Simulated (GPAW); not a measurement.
Runs of GPAW 26.7.0 on Al. Symmetry: Im-3m, No. 229, cubic system. The conventional cell has a = 3.182 Å, b = 3.182 Å, c = 3.182 Å, α = 90.00°, β = 90.00°, γ = 90.00°. Around Al (site symmetry m-3m) lie 8 Al at 2.76 Å. This isn't the form of Al at room conditions, which is fcc.

| task | level | potentials or basis | cell | k mesh | cutoff (eV) | smearing | optimizer | fmax | max steps | convergence | supercell | mesh quality | gap on the mesh (eV) | pressure (GPa) | relaxed volume (Å³/atom) |
| --- | --- | --- | --- | --- | --- | --- | --- | --- | --- | --- | --- | --- | --- | --- | --- |
| relaxation of cell and atoms | PBEsol+D3(BJ)+ATM | PAW data sets generated in the run's folder for this functional, pw | relaxed | 12 × 12 × 12 | 600 | fermi-dirac 0.05 eV | BFGS | 0.02 eV/Å | 60 | density=1e-05 forces=0.0001 | - | not flagged | none | 0.0 | (a) |
| relaxation of cell and atoms | PBEsol+D3 | PAW data sets generated in the run's folder for this functional, pw | relaxed | 12 × 12 × 12 | 600 | fermi-dirac 0.05 eV | BFGS | 0.02 eV/Å | 60 | density=1e-05 forces=0.0001 | - | not flagged | none | 0.0 | 16.28 |
| phonons | LDA | the program's PAW data sets (release 1.2.1) made for this functional, pw | relaxed | 12 × 12 × 12 | 510 | fermi-dirac 0.05 eV | - | - | - | density=1e-06 eigenstates=1e-09 | 2 × 2 × 2 | not flagged | none | 0.0 | - |
| G0W0 quasiparticle levels | LDA | the program's PAW data sets (release 1.2.1) made for this functional, pw | as given | 7 × 7 × 7 | 400 | fermi-dirac 0.05 eV | - | - | - | - | - | coarse | none | - | - |
| relaxation of cell and atoms | PBEsol | PAW data sets generated in the run's folder for this functional, pw | relaxed | 12 × 12 × 12 | 600 | fermi-dirac 0.05 eV | BFGS | 0.02 eV/Å | 60 | density=1e-05 forces=0.0001 | - | not flagged | none | 0.0 | 16.62 |
| electron localisation function | SCAN | GPAW PAW data sets (gpaw-data 1.2.1), pw | as given | 12 × 12 × 12 | 600 | fermi-dirac 0.05 eV | - | - | - | - | - | not flagged | none | (c) | - |
| band structure | PBEsol | PAW data sets generated in the run's folder for this functional, pw | as given | 12 × 12 × 12 | 600 | fermi-dirac 0.05 eV | - | - | - | - | - | not flagged | - | (b) | - |
| relaxation of cell and atoms | PBEsol+D4 | PAW data sets generated in the run's folder for this functional, pw | relaxed | 12 × 12 × 12 | 600 | fermi-dirac 0.05 eV | BFGS | 0.02 eV/Å | 60 | density=1e-05 forces=0.0001 | - | not flagged | none | 0.0 | 16.22 |
| single point | LDA | the program's PAW data sets (release 1.2.1) made for this functional, pw | as given | 12 × 12 × 12 | 600 | gaussian 0.05 eV | - | - | - | - | - | not flagged | none | 0.7 | - |
| relaxation of cell and atoms | LDA | the program's PAW data sets (release 1.2.1) made for this functional, pw | relaxed | 12 × 12 × 12 | 600 | gaussian 0.01 eV | LBFGS | 0.02 eV/Å | 100 | density=1e-05 forces=0.0001 | - | not flagged | none | 0.0 | 16.25 |
| relaxation of cell and atoms | PBEsol+D3(BJ) | PAW data sets generated in the run's folder for this functional, pw | relaxed | 12 × 12 × 12 | 600 | fermi-dirac 0.05 eV | BFGS | 0.02 eV/Å | 60 | density=1e-05 forces=0.0001 | - | not flagged | none | 0.0 | 15.94 |

Alike in all rows: no spin polarisation.

Fill in the values left out.

(a) 16.01; (b) 2.4; (c) 3.5.

Caveats: some runs use coarse meshes; the real-space grid changes only in steps as the cell moves (some runs); pairwise dispersion overbinds metals, which lowers pressure and volume (some runs); the cutoff is short for stress and forces, so pressures can be off by a GPa or more (some runs); some modes are imaginary (some runs); phonon bands are interpolated from a small supercell (some runs); G0W0 is unreliable with partly filled bands (some runs); on this mesh the treatment of q = 0 moves the result by about a tenth of an eV (some runs).

A k mesh can miss the band edges.

A gap of «none» marks a metal or a gap under the smearing width.

Not every run made on this cell is shown here.

Cost: 11 timed runs behind this took 3.8 s to 7.1 min of wall time each (median 11 s), on one thread of various AMD EPYC, Arm Neoverse and Intel Xeon processors. Of these: LDA single point, 3.8 s; PBEsol band structure, 4.3 s; PBEsol+D3 cell relaxation, 11 s; PBEsol+D3(BJ) cell relaxation, 11 s; PBEsol+D4 cell relaxation, 13 s; LDA phonon run, 45 s. The times give a sense of scale, and aren't a controlled comparison. The hosts were shared with other jobs.
